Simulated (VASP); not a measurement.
# AlGaN2: single point with PBE

AlGaN2:

```xyz
4
Lattice="3.1683 0.0000 0.0000 0.0000 3.1683 0.0000 0.0000 0.0000 4.4631" Properties=species:S:1:pos:R:3 pbc="T T T"
Al    1.5841    1.5841    2.2316
Ga    0.0000    0.0000    0.0000
N     1.5841    0.0000    3.2950
N     0.0000    1.5841    1.1681
```

The cell comes from a database or a generator and needn't be the stable form of this composition.

```yaml
Program: VASP 6.6.1
Task: single point
Functional: PBE
Potentials_or_basis: VASP PAW PBE potentials, release 64 (Al, Ga_d, N)
Cutoff: 520 eV
k_mesh: 8 × 8 × 6
Occupations: gaussian, width 0.01 eV
Spin: no spin polarisation
Dipole_correction: no
Further_INCAR_settings: ALGO = Normal; EDIFF = 1e-06; NBANDS = 21
```

| Item | Value |
| --- | --- |
| Pressure | -0.1 GPa |
| Largest force | 0.023 eV/Å |
| Band gap on the k mesh | 2.65 eV, direct |

Forces in eV/Å, atoms in the order of the input:
```
Al   0.000  0.000  0.000
Ga   0.000  0.000  0.000
N    0.000  0.000 -0.023
N    0.000  0.000  0.023
```

Levels at points of the mesh, in eV from the valence-band top:
| k point | band 11 | band 12 | band 13 | band 14 | band 15 | band 16 |
| --- | --- | --- | --- | --- | --- | --- |
| (0.00, 0.00, 0.00) | -0.22 | 0.00 | 0.00 | 2.65 | 3.57 | 7.49 |
| (0.50, 0.00, 0.00) | -2.81 | -0.98 | -0.65 | 6.86 | 7.06 | 7.96 |
| (0.50, 0.50, 0.00) | -2.19 | -2.19 | -2.19 | 3.32 | 3.32 | 6.19 |
| (0.00, 0.00, 0.50) | -1.51 | -0.97 | -0.97 | 5.13 | 5.27 | 7.74 |
| (0.50, 0.00, 0.50) | -0.85 | -0.59 | -0.53 | 4.99 | 6.38 | 9.05 |
| (0.50, 0.50, 0.50) | -3.16 | -3.11 | -3.11 | 6.14 | 6.14 | 8.52 |

Wall time 16 s on 1 thread of Intel(R) Xeon(R) 6975P-C (Granite Rapids), with other jobs on the host, peak memory 0.19 GiB.

A hybrid or GW would open this gap; PBE tends to underestimate it.
